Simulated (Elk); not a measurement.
## Compton profiles of Mg₂Sn (Fm-3m)

```
CELL_PARAMETERS angstrom
0.00000 3.36950 3.36950
3.36950 0.00000 3.36950
3.36950 3.36950 0.00000
ATOMIC_POSITIONS crystal
Mg 0.25000 0.25000 0.25000
Mg 0.75000 0.75000 0.75000
Sn 0.00000 0.00000 0.00000
```

Conventional cell: a = 6.739 Å, b = 6.739 Å, c = 6.739 Å, α = 90.00°, β = 90.00°, γ = 90.00°. Mg (atom 1) has 4 Sn at 2.92 Å as nearest neighbours. Around Sn (atom 3) lie 8 Mg at 2.92 Å.

Level of theory, where no other is named: PBEsol, all-electron APW+lo in Elk 11.2.3 with local patches, scalar-relativistic. k mesh 6×6×6, Fermi-Dirac smearing of 0.027 eV, RKmax 7.5. Cell and positions are as listed in the database, not relaxed.

The momentum density of the 40 electrons in bands (cores left out) is summed up to 8 bohr⁻¹ and integrated over planes: J(p) = ∬ ρ(p) d²p⊥, in electrons a cell per bohr⁻¹, impulse approximation, no correlation correction.

What are the directional profiles (Cartesian directions)?

```
p (bohr⁻¹)  J[100]  J[110]  J[111]
      0.00  13.542  13.636  13.617
      0.25  13.071  12.869  12.958
      0.50  10.658  10.694  10.824
      0.75   7.667   7.746   7.644
      1.00   6.289   6.265   6.260
      1.25   5.615   5.618   5.624
      1.50   4.920   4.917   4.956
      1.75   4.200   4.208   4.201
      2.00   3.505   3.511   3.466
      2.25   2.858   2.840   2.834
      2.50   2.277   2.278   2.287
      2.75   1.787   1.796   1.812
      3.00   1.394   1.391   1.394
      3.25   1.084   1.081   1.071
      3.50   0.838   0.836   0.831
      3.75   0.644   0.644   0.646
      4.00   0.498   0.500   0.502
```

How many electrons have |p| along the first direction under 4 bohr⁻¹?

Twice the area under J[100] is 36.91 (the cutoff trims the planes, and the coarse grid in p adds an error of a per cent or so) of 40; the rest lies at higher momentum, in the tails that orthogonality to the cores and any tightly bound shells give, or beyond the cutoff.

Known limits: coarse k mesh; the listed cell is idealised, measured hot or off later refinements; this read-out of Elk was held against a second program or published values on a few crystals only; momentum cutoff trims the tails of tight shells; anisotropy of a metal carries mesh noise.

Timing: the Elk run behind this (3 atoms in its input, one SCF iteration) needed 1.9 min of wall time on 2 threads of Arm Neoverse N1. Command: `OMP_NUM_THREADS=2 elk`. The host was shared, so the time is rough.
